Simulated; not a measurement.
**NbRh: properties at the relaxed cell**

An exercise on one series of results from a longer session: the logs are not shown, and one member is left open.

Program: an electronic-structure code. Level of theory: DFT PBE, scalar-relativistic, plane waves, PAW. These are calculated values, not measurements.

1 further run of the same task is left out (set aside as unsound or not needed).

## The structure to begin with

It takes space group P4/mmm (No. 123, tetragonal). Conventional cell: a = 2.863 Å, b = 2.863 Å, c = 3.874 Å, α = 90.00°, β = 90.00°, γ = 90.00°. Nb (site symmetry 4/mmm) is surrounded by 8 Rh at 2.80 Å and 4 Nb at 2.86 Å. Rh (site symmetry 4/mmm) is surrounded by 8 Nb at 2.80 Å and 4 Rh at 2.86 Å.

Structure file:

```cif
data_structure
_symmetry_space_group_name_H-M 'P4/mmm'
_symmetry_Int_Tables_number 123
_cell_length_a 2.8630
_cell_length_b 2.8630
_cell_length_c 3.8736
_cell_angle_alpha 90.000
_cell_angle_beta 90.000
_cell_angle_gamma 90.000
_cell_volume 31.75
loop_
_atom_site_label
_atom_site_type_symbol
_atom_site_symmetry_multiplicity
_atom_site_Wyckoff_symbol
_atom_site_fract_x
_atom_site_fract_y
_atom_site_fract_z
_atom_site_occupancy
Nb1 Nb 1 a 0.00000 0.00000 0.00000 1
Rh1 Rh 1 d 0.50000 0.50000 0.50000 1
```

This cell was relaxed beforehand with the same method: volume 15.88 Å³/atom, gap on the mesh none (metal).

The first run:

input.yaml

```yaml
crystal:
  lattice:
    - [2.8630154157, 0.0, 0.0]
    - [0.0, 2.8630154157, 0.0]
    - [0.0, 0.0, 3.8735867308]
  atoms:
    - { symbol: Nb, position: [0.0, 0.0, 0.0] }
    - { symbol: Rh, position: [0.5, 0.5, 0.5] }
basis:
  ecutwfc: 420
kpoints:
  mp_grid: { grid: [14, 14, 12] }
  band_path:
    path:
      - [[0.0, 0.0, 0.0], [0.0, 0.5, 0.0], [0.5, 0.5, 0.0], [0.0, 0.0, 0.0], [0.0, 0.0, 0.5], [0.0, 0.5, 0.5], [0.5, 0.5, 0.5], [0.0, 0.0, 0.5]]
      - [[0.0, 0.5, 0.0], [0.0, 0.5, 0.5]]
      - [[0.5, 0.5, 0.0], [0.5, 0.5, 0.5]]
    npoints: 14
hamiltonian:
  xc: pbe
scf:
  occupations: { method: gaussian, width: 0.1 }
  n_extra_bands: 6
output:
  forces: true
  stress: true
  eigenvalues: true
  populations: true
  dos: { projected: true, de: 0.02, nscf_kmesh: { grid: [21, 21, 18] } }
  bader: true
  write_density: true
  write_potential: true
  elf: true
  volumetric_format: npy
```

Command:

```console
$ dft run input.yaml --threads 1 --pin off --max-ram 2560MiB --backend cpu --events-out ev --progress --plain --runs-dir out
```

Steps of the session up to this table: Static run: bands, density of states and charges; Relaxing with PBEsol; Relaxing with LDA; Relaxing with PBE+D3(BJ).

One of the session's tables, all rows but one given; the rest of the session is left out.

It belongs to the step «Relaxed cells side by side». 

```
functional  a (Å)  b (Å)  c (Å)  volume (Å³/atom)
       PBE  2.863  2.863  3.874             15.88
    PBEsol      ?      ?      ?                 ?
       LDA  2.806  2.806  3.813             15.02
PBE+D3(BJ)  2.828  2.828  3.841             15.36
```

**Question.** Estimate the row for PBEsol.

As computed: a (Å): 2.827; b (Å): 2.827; c (Å): 3.834; volume (Å³/atom): 15.33. In the column «a (Å)» it lies between LDA (2.806) and PBE+D3(BJ) (2.828).

Wall-clock times with 2 atoms in the input, where recorded: PBE single point, 37 s; PBE cell relaxation, 43 s; PBEsol cell relaxation, 48 s; LDA cell relaxation, 50 s; PBE+D3(BJ) cell relaxation, 54 s. They ran on one thread of Intel Xeon Platinum 8488C (Sapphire Rapids). The times give a sense of scale, and aren't a controlled comparison. The hosts were shared with other jobs. The program was a development build.
